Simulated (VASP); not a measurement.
A run of VASP 6.6.1:

Contents of INCAR:

```
SYSTEM = AgI
PREC = Accurate
ENCUT = 520
EDIFF = 1E-6
ISMEAR = 0
SIGMA = 0.1
LREAL = .False.
LASPH = .True.
NELM = 100
ALGO = Normal
ISIF = 2
LWAVE = .False.
LCHARG = .False.
GGA = PE
NBANDS = 16
```

Contents of KPOINTS:

```
Automatic mesh
0
Gamma
  6 6 6
  0 0 0
```

POSCAR

```
AgI
1.0
    0.0000000000      3.0237265347      3.0237265347
    3.0237265347      0.0000000000      3.0237265347
    3.0237265347      3.0237265347      0.0000000000
Ag I
1 1
Direct
    0.5000000000      0.5000000000      0.5000000000
    0.0000000000      0.0000000000      0.0000000000
```

Potentials or basis: VASP PAW PBE potentials, release 64 (Ag, I).

Command:

```bash
$ cat potpaw_PBE.64/Ag/POTCAR potpaw_PBE.64/I/POTCAR > POTCAR
$ mpirun -np 1 vasp_std > vasp.out
```

Hardware: 1 thread of Intel(R) Xeon(R) Platinum 8488C (Sapphire Rapids), with other jobs on the host.

Estimate the wall time of this run.

Run time: 13 s on 1 thread of Intel(R) Xeon(R) Platinum 8488C (Sapphire Rapids), with other jobs on the host, peak memory 0.18 GiB. Counts: scf iterations 12, k points 16.
